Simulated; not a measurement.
**Al vacancy in Lu2AlNi2**

Computed with a plane-wave PAW code (scalar-relativistic, PAW set soft_2): r2SCAN, no spin polarisation, 500 eV cutoff, k-mesh 3×3×3.

The relaxed host crystal (no gap at this level of theory):

```
Al Lu Ni
1.0
    -2.05612    2.63504    4.03198
     2.05612   -2.63504    4.03198
     2.05612    2.63504   -4.03198
Al Lu Ni
1 2 2
Direct
  0.00000 0.00000 0.00000
  0.29751 0.79751 0.50000
  0.70249 0.20249 0.50000
  0.26805 0.50000 0.76805
  0.73195 0.50000 0.23195
```

Supercell of 20 atoms, rows of the matrix [[-1,1,0],[1,1,2],[1,1,0]] times the cell vectors; Al vacancy at (0.000, 0.000, 0.000) in fractions of the cell above. Atoms are relaxed at the host's cell, from a start shaken by 0.03 Å near the defect. The cell loses 1 of its 4 Al, so this is a heavily defective crystal.

Task: How does the lattice relax around the defect?

Result: Distances from the empty Al site (Å), by shell of the perfect crystal:

| shell | perfect crystal | relaxed, charge 0 |
| --- | --- | --- |
| 4 Ni | 2.49 | 2.58 |
| 8 Lu | 3.13 (3.10 to 3.16) | 3.12 (3.07 to 3.18) |

| charge | gap of the cell on the mesh (eV) |
| --- | --- |
| 0 | 0.00 |

Formation energy of the neutral defect: 2.72 eV, taking atoms from and to the elements' standard states (no corrections for gases), so it belongs to those chemical potentials alone.

Relaxed cell at charge 0:

```
Lu2AlNi2 V_Al charge 0
1.0
     4.1122   -5.2701    0.0000
     4.1122    5.2701    0.0000
     0.0000    0.0000    8.0640
Al Lu Ni
3 8 8
Direct
  0.5006 0.5007 0.9997
  0.5005 0.0006 0.4997
  0.0007 0.0007 0.9997
  0.2483 0.2530 0.2984
  0.7466 0.2467 0.7962
  0.7530 0.7485 0.2984
  0.2547 0.7547 0.7961
  0.7466 0.2467 0.2032
  0.2483 0.2530 0.7010
  0.2547 0.7547 0.2033
  0.7530 0.7485 0.7010
  0.1166 0.3847 0.9997
  0.6043 0.3797 0.4997
  0.6188 0.8827 0.9997
  0.1214 0.8975 0.4997
  0.8796 0.1045 0.4997
  0.3825 0.1188 0.9997
  0.3975 0.6215 0.4997
  0.8847 0.6167 0.9997
```

Caveats: a metal with Cr, Mn, Fe, Co or Ni was run without spin, and may be magnetic; small supercell, so energies and levels can be off by tenths of an eV; one random start near the defect, so other minima are possible.

Wall time of the runs, where recorded: r2SCAN single point (20 atoms), 18 s; r2SCAN cell relaxation (5 atoms), 86 s; r2SCAN relaxation (19 atoms), 4.6 min. They ran on 8 threads of Arm Neoverse V2. Launch command: `dft run input.yaml --threads 8 --pin off --max-ram 14336MiB --backend cpu --events-out ev --progress --plain --runs-dir out`. This isn't a like-for-like benchmark. The machines were shared with other jobs. The program was a development build.
